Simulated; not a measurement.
## In: the effect of target pressure

Crystal: In.

```
In
1.0
    -1.62547    1.62547    2.47370
     1.62547   -1.62547    2.47370
     1.62547    1.62547   -2.47370
In
1
Direct
  0.00000 0.00000 0.00000
```

Alike in all runs:

| Quantity | Value |
| --- | --- |
| Program | unnamed code |
| Task | relaxation of cell and atoms |
| Functional | r2SCAN |
| Potentials or basis | built-in PAW |
| Cutoff | 500 eV (not typed: the program's choice for these potentials) |
| k mesh | 11 × 11 × 11 |
| Occupations | fermi-dirac, width 0.05 eV |
| Spin | no spin polarisation |

Each run relaxes the cell or the atoms first.

```tsv
target pressure	relaxed volume (Å³/atom)
0 GPa	26.25
2 GPa	25.18
5 GPa	?
10 GPa	22.43
20 GPa	20.44
30 GPa	19.13
```

Problem. What does the run with target pressure 5 GPa give?

Solution. Relaxed volume 23.94 Å³/atom.

Worked out: In Murnaghan's law V^(-B') rises as a straight line in P. The other rows fit best with B' = 4.3, V0 = 26.24 Å³/atom and B0 = 45 GPa, which gives 23.95 Å³/atom at 5 GPa, against the run's 23.94.

Caveats: the plane-wave basis is chosen anew once the cell has moved, so the energies of steps on either side of that aren't comparable; the PAW data sets come from PBE, with cores solved anew for the run's functional, which leaves a small shift of forces and pressure; the volume moved by over 15 % (some runs).

Cost: 6 timed runs behind this (r2SCAN cell relaxation) took 26 to 48 s of wall time each (median 36 s), on 2 threads of Arm Neoverse N1. Launch command: `dft run input.yaml --threads 2 --pin off --max-ram 5632MiB --backend cpu --events-out ev --progress --plain --runs-dir out`. The hosts were shared, so the times are rough. The program was a development build.
